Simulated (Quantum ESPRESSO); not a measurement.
A calculation with Quantum ESPRESSO 7.5 of KNbO3 (native input, structure typed inline):

File pw.in:

```
&CONTROL
  calculation = 'scf'
  prefix = 'pwscf'
  outdir = './tmp'
  pseudo_dir = './pseudo'
  tprnfor = .true.
  tstress = .true.
  disk_io = 'nowf'
/
&SYSTEM
  ibrav = 0
  nat = 5
  ntyp = 3
  ecutwfc = 60
  ecutrho = 480
  nbnd = 28
  occupations = 'smearing'
  smearing = 'fd'
  degauss = 0.00367493
/
&ELECTRONS
  conv_thr = 1d-09
  electron_maxstep = 120
  mixing_beta = 0.5
/
ATOMIC_SPECIES
Nb    92.9064 Nb.pbe-spn-kjpaw_psl.0.3.0.UPF
K     39.0983 K.pbe-spn-kjpaw_psl.1.0.0.UPF
O     15.9990 O.pbe-n-kjpaw_psl.0.1.UPF
CELL_PARAMETERS angstrom
   3.9960000000    0.0000000000    0.0000000000
   0.0000000000    3.9960000000    0.0000000000
   0.0000000000    0.0000000000    4.0630000000
ATOMIC_POSITIONS crystal
Nb     0.5000000000    0.5000000000    0.5000000000
K      0.0000000000    0.0000000000    0.0180000000
O      0.0000000000    0.5000000000    0.5400000000
O      0.5000000000    0.0000000000    0.5400000000
O      0.5000000000    0.5000000000    0.0440000000
K_POINTS automatic
7 7 7 0 0 0
```

Potentials or basis: SSSP 1.3 efficiency PBE.

The run is started by

```console
$ OMP_NUM_THREADS=1 pw.x -in pw.in > pw.out
```

Measurements of this composition are mostly on another form, of space group No. 38.

**Question.** Write the same calculation in another form: ASE script, Cartesian positions.

**Answer.** As run:

run.py

```python
import numpy as np
from ase.calculators.espresso import Espresso, EspressoProfile
from ase.io import read

atoms = read('KNbO3.xyz')

input_data = {
    'control': {'calculation': 'scf', 'prefix': 'pwscf', 'outdir': './tmp', 'tprnfor': True, 'tstress': True, 'disk_io': 'nowf'},
    'system': {'ecutwfc': 60.0, 'ecutrho': 480.0, 'nbnd': 28, 'occupations': 'smearing', 'smearing': 'fd', 'degauss': 0.00367493},
    'electrons': {'conv_thr': 1e-09, 'electron_maxstep': 120, 'mixing_beta': 0.5},
}
pseudopotentials = {'Nb': 'Nb.pbe-spn-kjpaw_psl.0.3.0.UPF', 'K': 'K.pbe-spn-kjpaw_psl.1.0.0.UPF', 'O': 'O.pbe-n-kjpaw_psl.0.1.UPF'}
profile = EspressoProfile(command='pw.x', pseudo_dir='pseudo')
dft = Espresso(profile=profile, input_data=input_data, pseudopotentials=pseudopotentials, kpts=(7, 7, 7), koffset=(0, 0, 0))
atoms.calc = dft

print(f'energy {atoms.get_potential_energy():.8f} eV')
print('forces (eV/A)')
print(np.round(atoms.get_forces(), 6))
print('stress (eV/A^3, Voigt)')
print(np.round(atoms.get_stress(), 8))
print(f'Fermi level {dft.get_fermi_level():.4f} eV')
```

The input KNbO3.xyz:

```xyz
5
Lattice="3.9960000000 0.0000000000 0.0000000000 0.0000000000 3.9960000000 0.0000000000 0.0000000000 0.0000000000 4.0630000000" Properties=species:S:1:pos:R:3 pbc="T T T"
Nb     1.9980000000      1.9980000000      2.0315000000
K      0.0000000000      0.0000000000      0.0731340000
O      0.0000000000      1.9980000000      2.1940200000
O      1.9980000000      0.0000000000      2.1940200000
O      1.9980000000      1.9980000000      0.1787720000
```

Potentials or basis: SSSP 1.3 efficiency PBE.

Command:

```console
$ OMP_NUM_THREADS=1 python run.py
```

Both were run:

|  | native input, structure typed inline | ASE script, Cartesian positions |
| --- | --- | --- |
| Pressure | 3.4 GPa | 3.4 GPa |
| Largest force | 0.212 eV/Å | 0.212 eV/Å |
| Band gap on the k mesh | 1.66 eV, indirect (least direct gap 2.42 eV) | 1.66 eV, indirect (least direct gap 2.42 eV) |

Keys that steer only the numerical path or the files written may differ.

Caveat: an odd mesh through Γ misses points on the zone boundary, where band edges often lie.

Cost: of two timed runs behind this (PBE single point; inputs of 5 atoms), the shorter needed 72 s of wall time and the longer 82 s, on one thread of Intel Xeon Platinum 8559C (Emerald Rapids). The hosts were shared with other jobs, which can slow a run.
